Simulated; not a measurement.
# How TaRu stores the work of compression

Method: DFT PBEsol, scalar-relativistic, plane waves, PAW. Run with 420 eV cutoff, 14×14×12 k-mesh, Gaussian smearing of 0.10 eV, no spin polarisation.

The relaxed crystal:

```yaml
crystal:
  lattice:
    - [3.02346, 0.00000, 0.00000]
    - [0.00000, 3.02346, 0.00000]
    - [0.00000, 0.00000, 3.38723]
  atoms:
    - { symbol: Ta, position: [0.50000, 0.50000, 0.50000] }
    - { symbol: Ru, position: [0.00000, 0.00000, 0.00000] }
```

Cell and atoms were relaxed at each target pressure within the start's symmetry (P4/mmm), at zero temperature; other phases can be more stable under pressure. H = E + PV with P the target; E is the free energy at the smearing used, whose derivative the pressure is, per atom and counted from zero pressure.

Spin–orbit coupling is left out, which can shift energies with elements as heavy as these.

```
P (GPa) V (Å³/atom) E − E0 (meV) H − H0 (meV)
      0       15.482           0.0           0.0
      2       15.372           0.7         192.6
      5       15.213           4.1         478.9
     10       14.966          15.6         949.8
     20       14.529          56.3        1869.9
     40       13.812         188.5        3636.9
```

Thermodynamics gives dH/dP = V along a relaxed path. Integrate V over P by the trapezoid rule and compare with the computed enthalpies.

With 1 eV/Å³ = 160.22 GPa, each step adds the mean volume times ΔP / 160.22:
```tsv
P (GPa)	∫V dP (meV)	H − H0 (meV)	difference (meV)
2	192.6	192.6	0.0
5	478.9	478.9	0.0
10	949.8	949.8	0.1
20	1870.3	1869.9	0.4
40	3639.2	3636.9	2.3
```

V(P) curves upward, so the trapezoid rule runs high; integrating a smooth curve through the same points (P as a polynomial of degree 4 in ln V) puts that excess at about 2.2 meV at 40 GPa, against the 2.3 meV found.

At 40 GPa, how much of the enthalpy change is stored energy and how much is the PV term?

E rises by 189 meV/atom and PV is 40 × 13.812 / 160.22 = 3448 meV/atom, so PV makes 95 % of ΔH. So between rival structures at high pressure a small difference in volume can outweigh the difference in energy: 1 % of this volume is worth 34.5 meV/atom at this pressure.

What bulk modulus do the lowest pressures give, and how is the compression shared among the axes?

From the pressures that the runs reached, -2.00 GPa (15.598 Å³) and 2.00 GPa (15.372 Å³), B = −ΔP/Δln V = 4.00 / 0.0146 = 274 GPa, a mean over that range. The linear compressibilities −Δln(length)/ΔP are 1.17 along a, 1.17 along b, 1.31 along c (in TPa⁻¹). With fixed angles they add up to 1/B: 3.65 against 3.65. Softest: c, at 36 % of the volume change per axis.

Time and hardware: 7 of the runs behind this (inputs of 2 atoms) took 11 to 78 s of wall time each (median 13 s), on one thread of AMD EPYC 9R45 (Zen 5) or Arm Neoverse N1. For example: PBEsol cell relaxation, 78 s. Launch command of the longest: `dft run input.yaml --threads 1 --pin off --max-ram 1331MiB --backend cpu --events-out ev --progress --plain --runs-dir out`. The hosts were shared, so the times are rough. The program was a development build.
